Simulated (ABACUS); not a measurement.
TiSi:

```xyz
2
Lattice="3.7989 0.0000 0.0000 0.0000 1.8067 2.1395 0.0000 -1.8067 2.1395" Properties=species:S:1:pos:R:3 pbc="T T T"
Ti    0.0000    0.0000    0.1919
Si    1.8995    0.0000    2.3819
```

The cell comes from a database or a generator and needn't be the stable form of this composition.

```yaml
Program: ABACUS 3.10.1
Task: single point
Functional: PBE
Potentials_or_basis: PseudoDojo NC SR 0.4.1 PBE standard
Cutoff: 1143 eV
Density_cutoff: 4572 eV
Basis: plane waves
k_mesh: 7 × 10 × 10
Occupations: fermi-dirac, width 0.05 eV
Spin: no spin polarisation
```

On this cell: pressure -0.2 GPa; largest force 0.045 eV/Å; band gap on the k mesh none (metal or under the smearing width).

The same run follows on a disturbed copy (atoms moved at random, drawn with an rms of 0.05 Å):

```
CELL_PARAMETERS angstrom
3.79895 0.00000 0.00000
0.00000 1.80670 2.13948
0.00000 -1.80670 2.13948
ATOMIC_POSITIONS crystal
Ti 0.00184 0.04529 0.05944
Si 0.50296 0.55585 0.56563
```

Question: What does the disturbed cell give?

Answer: The energy (extrapolated to zero smearing) moves by -0.1 meV/atom; pressure -0.2 GPa; largest force 0.069 eV/Å; band gap on the k mesh none (metal or under the smearing width).

Forces in eV/Å, atoms in the order of the input:
```
Ti   0.035  0.050  0.032
Si  -0.035 -0.050 -0.032
```

Stress tensor (GPa, compression positive):
```
 0.45  0.01  0.01
 0.01  0.18  0.00
 0.01  0.00 -1.23
```

Of two timed runs behind this (PBE single point; inputs of 2 atoms), the shorter took 12 s of wall time and the longer 22 s, on 4 MPI ranks of Intel Xeon 6975P-C (Granite Rapids). Launch command: `OMP_NUM_THREADS=1 mpirun -np 4 abacus > log`. The hosts were shared, so the times are rough.
